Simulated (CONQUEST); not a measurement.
# TiSe2 (P-3m1) in CONQUEST: a series of runs

The runs below take TiSe2 through single point, with PBE.

The COD entry that gives the cell may itself be a prediction, so a difference from it is no test against experiment.

All numbers are computed with CONQUEST 1.3; they aren't measurements. Logs are shortened: lines on timing, memory, paths and dates and some standing lists are left out, and cuts for length are marked.

## 1. The crystal as given

It takes space group P-3m1 (No. 164, trigonal). The conventional cell has a = 3.536 Å, b = 3.536 Å, c = 6.004 Å, α = 90.00°, β = 90.00°, γ = 120.00°. Se (site symmetry 3m) is surrounded by 3 Ti at 2.55 Å. Ti (site symmetry -3m) is surrounded by 6 Se at 2.55 Å.

## 2. Single point, PBE

Contents of Conquest_input:

```
IO.Title TiSe2
IO.Coordinates coords.dat
IO.FractionalAtomicCoords T
IO.Iprint 2
IO.Iprint_init 1
General.NumberOfSpecies 2
General.PseudopotentialType hamann
AtomMove.TypeOfRun static
AtomMove.FullStress T
Grid.GridCutoff 150
DM.SolutionMethod diagon
Diag.MPMesh T
Diag.GammaCentred T
Diag.MPMeshX 6
Diag.MPMeshY 4
Diag.MPMeshZ 4
Diag.kT 0.00183747
minE.SCTolerance 1e-6
SC.MaxIters 100
IO.AtomChargeOutput T
%block ChemicalSpeciesLabel
1 78.960 Se
2 47.880 Ti
%endblock
```

Contents of coords.dat:

```
    6.6820715767     0.0000000000     0.0000000000
    0.0000000000    11.3459156523     0.0000000000
    0.0000000000     0.0000000000    11.5736874714
6
  0.0000000000   0.7448000000   0.3333333330 1 T T T
  0.5000000000   0.7448000000   0.8333333330 1 T T T
  0.0000000000   0.2552000000   0.6666666670 1 T T T
  0.5000000000   0.2552000000   0.1666666670 1 T T T
  0.0000000000   0.0000000000   0.0000000000 2 T T T
  0.5000000000   0.0000000000   0.5000000000 2 T T T
```

Potentials or basis: PseudoDojo NC PBE, DZP, grid cutoff 150 Ha.

On the command line:

```
> Conquest
```

Log:

```text
Simulation cell dimensions:     6.6821 a0 x    11.3459 a0 x    11.5737 a0

      Atomic coordinates (a0)
         Atom         X         Y         Z  Species
            1    0.0000    8.4504    3.8579        1
            2    3.3410    8.4504    9.6447        1
            3    0.0000    2.8955    7.7158        1
            4    3.3410    2.8955    1.9289        1
            5    0.0000    0.0000    0.0000        2
            6    3.3410    0.0000    5.7868        2

         Monkhorst-Pack mesh:   6 x   4 x   4 gamma-centred
        This calculation includes non-local pseudopotentials,
         with a maximum core radius of      8.22691935

    Job title: TiSe2
    Job to be run: static calculation

[... 5 lines left out ...]
      Using Fermi-Dirac smearing

    Integration grid size:     40 x   64 x   64

    Integration grid spacing:  0.167 a0 x 0.177 a0 x 0.181 a0

    Number of species:  2
    --------------------------------------------------------
    |   #  mass (au)  Charge (e)  SF Rad (a0)  NSF  Label  |
    --------------------------------------------------------
    |   1     78.960      16.000        6.691   18  Se     |
    |   2     47.880      12.000        8.499   19  Ti     |
    --------------------------------------------------------
          SCF tolerance:                 0.00000100
          SCF iterations:               100

    The functional used will be GGA PBE96

           radial cut-off to be used is taken to be max PAO cut-off radius for this species:    6.366323

           greatest ang. mom. for making density from PAOs:  2

           radial cut-off to be used is taken to be max PAO cut-off radius for this species:    8.226919

           greatest ang. mom. for making density from PAOs:  2
    Minimum blocs/proc is     2560. Maximum blocs/proc is     2560
    set_atom_dens: In set_atomic_density, electrons :      88.000000000000
 matrix_size & matrix_size_padH =          110         110

    Screened ion int: energy:    -460.372058603878 Ha

    new_SC_potl: Starting.  Tolerance:  0.10000E-05

    PulayMixSC: Starting Pulay mixing, A_up =  0.500 A_dn =  0.500
    PulayMixSC: Spin non-polarised calculation.
          Harris-Foulkes Energy            :      -603.859072231879281 Ha
          GroundState Energy (E-(1/2)TS)   :      -603.859276975739249 Ha
          Free Energy (E-TS)               :      -603.859481719599103 Ha
          DFT Total Energy                 :      -603.772502842534550 Ha
          Total number of electrons        :        88.000000000002643
    PulayMixSC: Pulay iteration     1 residual:              0.16858E-02
          Harris-Foulkes Energy            :      -603.920975868953064 Ha
          GroundState Energy (E-(1/2)TS)   :      -603.921612884370006 Ha
          Free Energy (E-TS)               :      -603.922249899786834 Ha
          DFT Total Energy                 :      -602.996491582337967 Ha
          Total number of electrons        :        88.000030039306154
    PulayMixSC: Pulay iteration     2 residual:              0.34720E-02
          Harris-Foulkes Energy            :      -603.859318476908470 Ha
          GroundState Energy (E-(1/2)TS)   :      -603.859487942084911 Ha
          Free Energy (E-TS)               :      -603.859657407261352 Ha
          DFT Total Energy                 :      -603.700643346091624 Ha
          Total number of electrons        :        88.000034411295289
    PulayMixSC: Pulay iteration     3 residual:              0.14280E-02
          Harris-Foulkes Energy            :      -603.840767750346231 Ha
          GroundState Energy (E-(1/2)TS)   :      -603.841066053166628 Ha
          Free Energy (E-TS)               :      -603.841364355987139 Ha
          DFT Total Energy                 :      -603.821750478636091 Ha
          Total number of electrons        :        88.000052824689277
    PulayMixSC: Pulay iteration     4 residual:              0.43895E-03
          Harris-Foulkes Energy            :      -603.838356854021413 Ha
          GroundState Energy (E-(1/2)TS)   :      -603.838659591582541 Ha
          Free Energy (E-TS)               :      -603.838962329143669 Ha
          DFT Total Energy                 :      -603.838180919610522 Ha
          Total number of electrons        :        88.000059626614899
    PulayMixSC: Pulay iteration     5 residual:              0.58108E-04
          Harris-Foulkes Energy            :      -603.838333785971031 Ha
          GroundState Energy (E-(1/2)TS)   :      -603.838636475259250 Ha
          Free Energy (E-TS)               :      -603.838939164547469 Ha
          DFT Total Energy                 :      -603.838323443743320 Ha
          Total number of electrons        :        88.000060598325987
    PulayMixSC: Pulay iteration     6 residual:              0.13030E-04
          Harris-Foulkes Energy            :      -603.838331983102989 Ha
          GroundState Energy (E-(1/2)TS)   :      -603.838634821811411 Ha
          Free Energy (E-TS)               :      -603.838937660519719 Ha
          DFT Total Energy                 :      -603.838331791124119 Ha
          Total number of electrons        :        88.000060518318833
    PulayMixSC: Pulay iteration     7 residual:              0.22524E-05
          Harris-Foulkes Energy            :      -603.838332348111862 Ha
          GroundState Energy (E-(1/2)TS)   :      -603.838635181911741 Ha
          Free Energy (E-TS)               :      -603.838938015711733 Ha
          DFT Total Energy                 :      -603.838332335470341 Ha
          Total number of electrons        :        88.000059491663478
    PulayMixSC: Pulay iteration     8 residual:              0.46980E-06
    PulayMixSC: Reached SCF tolerance of  0.46980E-06 after      8 iterations
      | Number of electrons      =        88.000059
      |* band energy as 2Tr[K.H] =      -117.542024993522929 Ha
      |  screened ion-ion energy =      -460.372058603877690 Ha
      |  Ha correction           =         0.860509590894892 Ha
      |  XC correction           =       -26.784756571908673 Ha
      | GS Energy as E-(1/2)TS   =      -603.838635181911741 Ha
      | Free Energy as E-TS      =      -603.838938015711733 Ha
      |* Harris-Foulkes energy   =      -603.838332348111862 Ha
      |* DFT total energy        =      -603.838332335470341 Ha
      |  estimated accuracy      =        -0.000000012641522 Ha

    force: Forces on atoms (Ha/a0)
    force:  Atom   X              Y              Z
    force:     1   0.0000000000  -0.0064974606   0.0003020125
    force:     2  -0.0000000000  -0.0064974606   0.0003020124
    force:     3   0.0000000000   0.0064974606  -0.0003020125
    force:     4  -0.0000000000   0.0064974606  -0.0003020124
    force:     5   0.0000000000  -0.0000000000   0.0000000000
    force:     6  -0.0000000000  -0.0000000000  -0.0000000000

    force: Maximum force :        0.00649746(Ha/a0) on atom         4 in y direction
    force: Force Residual:        0.00531088 Ha/a0
    force: Total stress:         -2.18065316     0.00000000     0.00000000 GPa
                             0.00000000    -3.74657624    -0.11384755
                             0.00000000    -0.11384755    -1.63401733
    force: Average pressure:      2.52041558 GPa

    force: Finished force
    get_E_and_F: Change in energy during last step of electronic optimisation: -0.36501E-06

    BIBLIOGRAPHY: Please consider citing the following references in the conquest.bib file

    CONQUEST:         Bowler2002pt, Miyazaki2004, Nakata2020
    Basis:            Bowler2019
    DM:               Bowler:2006xr
    Pseudopotentials: Hamann2013, Bowler2019
    XC functional:    Perdew1996
```

Wall time 77 s (1 thread of Intel Xeon 6975P-C (Granite Rapids), shared host); peak memory 1.4 GiB.

What came out:

| Item | Value |
| --- | --- |
| Free energy | -16431.2946 eV |
| Pressure | 2.5 GPa |
| Largest force | 0.334 eV/Å |
| Band gap on the k mesh | none (metal or under the smearing width) |
| Mulliken charges | Se -0.22; Ti +0.45 e |

Forces in eV/Å, atoms in the order of the input:
```
Se   0.000 -0.334  0.016
Se   0.000 -0.334  0.016
Se   0.000  0.334 -0.016
Se   0.000  0.334 -0.016
Ti   0.000  0.000  0.000
Ti   0.000  0.000  0.000
```

Stress tensor (GPa, compression positive):
```
2.18 0.00 0.00
0.00 3.75 0.11
0.00 0.11 1.63
```

Caveat: Mulliken charges move with the basis; this functional lacks dispersion, which binds the layers, so the pressure and a relaxed spacing across them are unreliable; the basis of atomic orbitals isn't converged, which shifts pressures, moduli and gaps.

## 3. Single point, PBE

Conquest_input is that of step 2.

coords.dat is that of step 2.

Potentials or basis: PseudoDojo NC PBE, DZ, grid cutoff 150 Ha.

On the command line:

```
> Conquest
```

Wall time 49 s (1 thread of Intel Xeon 6975P-C (Granite Rapids), shared host); peak memory 1.1 GiB.

It converged, with:

```yaml
Free_energy: -16429.1483 eV
Pressure: 1.5 GPa
Largest_force: 0.549 eV/Å
Band_gap_on_the_k_mesh: none (metal or under the smearing width)
Mulliken_charges: Se -0.03; Ti +0.05 e
```

Forces in eV/Å, atoms in the order of the input:
```
Se   0.000 -0.549  0.015
Se   0.000 -0.549  0.015
Se   0.000  0.549 -0.015
Se   0.000  0.549 -0.015
Ti   0.000  0.000  0.000
Ti   0.000  0.000  0.000
```

Stress tensor (GPa, compression positive):
```
1.22 0.00 0.00
0.00 2.62 0.15
0.00 0.15 0.68
```

Caveat: the atomic basis is small; Mulliken charges move with the basis; this functional lacks dispersion, which binds the layers, so the pressure and a relaxed spacing across them are unreliable; the basis of atomic orbitals isn't converged, which shifts pressures, moduli and gaps.

## 4. Single point, PBE

Conquest_input is that of step 3.

coords.dat is that of step 3.

Potentials or basis: PseudoDojo NC PBE, SZP, grid cutoff 150 Ha.

On the command line:

```
> Conquest
```

Run time: 47 s. Hardware: 1 thread of Intel Xeon 6975P-C (Granite Rapids), shared host; peak memory 1 GiB.

The run converged. Its results:

* Free energy: -16430.8862 eV
* Pressure: 2.8 GPa
* Largest force: 0.374 eV/Å
* Band gap on the k mesh: none (metal or under the smearing width)
* Mulliken charges: Se -0.31; Ti +0.61 e

Forces in eV/Å, atoms in the order of the input:
```
Se   0.000 -0.373  0.014
Se   0.000 -0.373  0.014
Se   0.000  0.373 -0.014
Se   0.000  0.373 -0.014
Ti   0.000  0.000  0.000
Ti   0.000  0.000  0.000
```

Stress tensor (GPa, compression positive):
```
2.51 0.00 0.00
0.00 3.78 0.12
0.00 0.12 2.00
```

Caveat: the atomic basis is small; Mulliken charges move with the basis; this functional lacks dispersion, which binds the layers, so the pressure and a relaxed spacing across them are unreliable; the basis of atomic orbitals isn't converged, which shifts pressures, moduli and gaps.

## 5. Overview

| potentials or basis | gap on the mesh (eV) | pressure (GPa) | largest force (eV/Å) |
| --- | --- | --- | --- |
| PseudoDojo NC PBE, DZP, grid cutoff 150 Ha | none | 2.5 | 0.33 |
| PseudoDojo NC PBE, DZ, grid cutoff 150 Ha | none | 1.5 | 0.55 |
| PseudoDojo NC PBE, SZP, grid cutoff 150 Ha | none | 2.8 | 0.37 |

Alike in all rows: task single point; level PBE; no spin polarisation; cell as given; k mesh 6 × 4 × 4; smearing fermi-dirac 0.05 eV.

Caveats: this functional lacks dispersion, which binds the layers, so the pressure and a relaxed spacing across them are unreliable; the basis of atomic orbitals isn't converged, which shifts pressures, moduli and gaps; the atomic basis is small (some runs).

Absolute energies hang on the potentials; compare differences alone.
